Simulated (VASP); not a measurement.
# TaSe2: band structure with TB-mBJ

The system is TaSe2.

```
Ta Se
1.0
     3.50985    0.00000    0.00000
    -1.75492    3.03962    0.00000
     0.00000    0.00000    6.59960
Ta Se
1 2
Direct
  0.00000 0.00000 0.00000
  0.33333 0.66667 0.24661
  0.66667 0.33333 0.75339
```

The cell is a database's computed one.

| Quantity | Value |
| --- | --- |
| Program | VASP 6.6.1 |
| Task | band structure |
| Functional | TB-mBJ |
| Potentials or basis | VASP PAW PBE potentials, release 64 (Ta_pv, Se) |
| Cutoff | 520 eV |
| k mesh | 9 × 9 × 4 |
| Occupations | fermi-dirac, width 0.05 eV |
| Spin | no spin polarisation |
| Further INCAR settings | ALGO = Normal; EDIFF = 1e-07 |

```yaml
Band_gap_along_the_path: none (metal or under the smearing width)
```

Levels at the corners of the path, in eV from the Fermi level:
```
point  band 8  band 9  band 10  band 11  band 12  band 13  band 14  band 15
    Γ   -3.53   -1.70    -0.51    -0.51     0.05     0.16     0.16     3.76
    M   -4.16   -3.63    -3.27    -1.98    -0.87     2.16     2.71     3.92
    M   -4.16   -3.63    -3.27    -1.98    -0.87     2.16     2.71     3.92
    K   -5.01   -3.65    -3.65    -3.37     1.34     1.79     1.79     3.59
    K   -5.01   -3.65    -3.65    -3.37     1.34     1.79     1.79     3.59
    Γ   -3.53   -1.70    -0.51    -0.51     0.05     0.16     0.16     3.76
    Γ   -3.53   -1.70    -0.51    -0.51     0.05     0.16     0.16     3.76
    A   -3.51   -3.32    -0.59    -0.59     0.15     0.15     0.72     3.96
    A   -3.51   -3.32    -0.59    -0.59     0.15     0.15     0.72     3.96
    L   -4.19   -3.70    -2.50    -1.83    -1.10     2.15     2.70     4.01
    L   -4.19   -3.70    -2.50    -1.83    -1.10     2.15     2.70     4.01
    H   -5.06   -3.67    -3.53    -3.53     1.35     1.35     1.36     4.32
    H   -5.06   -3.67    -3.53    -3.53     1.35     1.35     1.36     4.32
    A   -3.51   -3.32    -0.59    -0.59     0.15     0.15     0.72     3.96
    L   -4.19   -3.70    -2.50    -1.83    -1.10     2.15     2.70     4.01
    M   -4.16   -3.63    -3.27    -1.98    -0.87     2.16     2.71     3.92
    K   -5.01   -3.65    -3.65    -3.37     1.34     1.79     1.79     3.59
    H   -5.06   -3.67    -3.53    -3.53     1.35     1.35     1.36     4.32
```

Run time: 5.8 min on 1 thread of Intel(R) Xeon(R) Platinum 8375C CPU @ 2.90GHz (Ice Lake), on a shared host, peak memory 0.23 GiB.

Caveat: spin-orbit coupling is left out, which moves the levels of the heavy elements.
